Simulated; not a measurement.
# Th2HN3 (P3m1): zero-pressure volume and bulk modulus with RPBE

One table from this session's results is given with a row withheld; the runs are named, their logs left out.

Computed with an electronic-structure code (DFT RPBE, scalar-relativistic, plane waves, PAW, unless a step's input says otherwise).

7 further runs of the same task are left out: 1 that didn't finish, 6 set aside as unsound or not needed.

## The system as given

Symmetry: P3m1, No. 156, trigonal system. Conventional cell: a = 4.021 Å, b = 4.021 Å, c = 6.173 Å, α = 90.00°, β = 90.00°, γ = 120.00°. Around H (site symmetry 3m) lie 1 N at 1.03 Å. N (site symmetry 3m) has 4 Th at 2.37 to 2.46 Å as nearest neighbours. N (site symmetry 3m) is surrounded by 4 Th at 2.30 to 2.41 Å. N (site symmetry 3m) has 1 H at 1.03 Å as nearest neighbours. Around Th (site symmetry 3m) lie 7 N at 2.41 to 2.73 Å. Th (site symmetry 3m) is surrounded by 4 N at 2.30 to 2.37 Å and 3 H at 2.44 Å.

Structure file:

```cif
data_structure
_symmetry_space_group_name_H-M 'P 1'
_symmetry_Int_Tables_number 1
_cell_length_a 4.0208
_cell_length_b 4.0208
_cell_length_c 6.1726
_cell_angle_alpha 90.000
_cell_angle_beta 90.000
_cell_angle_gamma 120.000
_cell_volume 86.42
loop_
_atom_site_label
_atom_site_type_symbol
_atom_site_fract_x
_atom_site_fract_y
_atom_site_fract_z
_atom_site_occupancy
H1 H 0.00000 0.00000 0.85009 1
N1 N 0.66667 0.33333 0.64871 1
N2 N 0.33333 0.66667 0.35490 1
N3 N 0.00000 0.00000 0.01770 1
Th1 Th 0.66667 0.33333 0.25046 1
Th2 Th 0.33333 0.66667 0.72815 1
```

This cell comes from an earlier session at PBE: 14.404 Å³/atom at -0.10 GPa, on a 6×6×4 mesh, mesh gap 1.40 eV.

Set-up of the first run:

File input.yaml:

```yaml
crystal:
  lattice:
    - [4.0208260251, 0.0, 0.0]
    - [-2.0104130125, 3.4821374819, 0.0]
    - [0.0, 0.0, 6.1725752145]
  atoms:
    - { symbol: H, position: [0.0, 0.0, 0.8500853901] }
    - { symbol: "N", position: [0.6666666667, 0.3333333333, 0.6487136241] }
    - { symbol: "N", position: [0.3333333333, 0.6666666667, 0.3549047351] }
    - { symbol: "N", position: [0.0, 0.0, 0.0176953535] }
    - { symbol: Th, position: [0.6666666667, 0.3333333333, 0.2504590946] }
    - { symbol: Th, position: [0.3333333333, 0.6666666667, 0.7281518026] }
basis:
  ecutwfc: 420
  ecutrho_ratio: 4
kpoints:
  mp_grid: { grid: [6, 6, 4] }
hamiltonian:
  xc: rpbe
scf:
  occupations: { method: gaussian, width: 0.05 }
output:
  forces: true
  stress: true
  eigenvalues: true
relax:
  f_tol: 0.02
  max_steps: 40
  cell: { stress_tol: 0.2, fix: [volume] }
```

On the command line:

```console
> dft run input.yaml --threads 8 --pin off --max-ram 12288MiB --backend cpu --events-out ev --progress --plain --runs-dir out
```

Steps of the session up to this table: At the given cell; Stepping to 14.631 Å³/atom; Stepping to 14.776 Å³/atom; Volume × 0.98 of the new zero; Volume × 1.02 of the new zero; Volume × 0.96 of the new zero; Volume × 1.04 of the new zero.

One table of the session follows, with a row left open; its other results are not shown here.

It belongs to the step «Energy and pressure against volume». 

| volume (Å³/atom) | energy (meV/atom) | pressure (GPa) |
| --- | --- | --- |
| 14.185 | 7.02 | 4.00 |
| 14.480 | 1.72 | 1.88 |
| 14.776 | 0.00 | 0.05 |
| 15.071 | ? | ? |
| 15.367 | 4.81 | -2.42 |

**Question.** Estimate the row for volume (Å³/atom) = 15.071.

Worked estimate for «energy (meV/atom)». A straight line through the neighbours (14.776, 0.00) and (15.367, 4.81) gives 0.00 + (4.81 − 0.00) × (15.071 − 14.776) / (15.367 − 14.776) = 2.40; a parabola fitted to 3 rows on both sides gives 1.03.

As computed: energy (meV/atom): 1.28; pressure (GPa): -1.41. In «energy (meV/atom)» the line misses by +1.12 and the parabola by -0.25.

Wall time of the runs with 6 atoms in the input, where recorded: PBE fixed-volume relaxation, 6.5 s; RPBE fixed-volume relaxation (7 runs), 4.3 to 12 s each. They ran on 8 threads of Arm Neoverse V1. Each time covers all that its run computed. The hosts were shared, and the program was a development build.
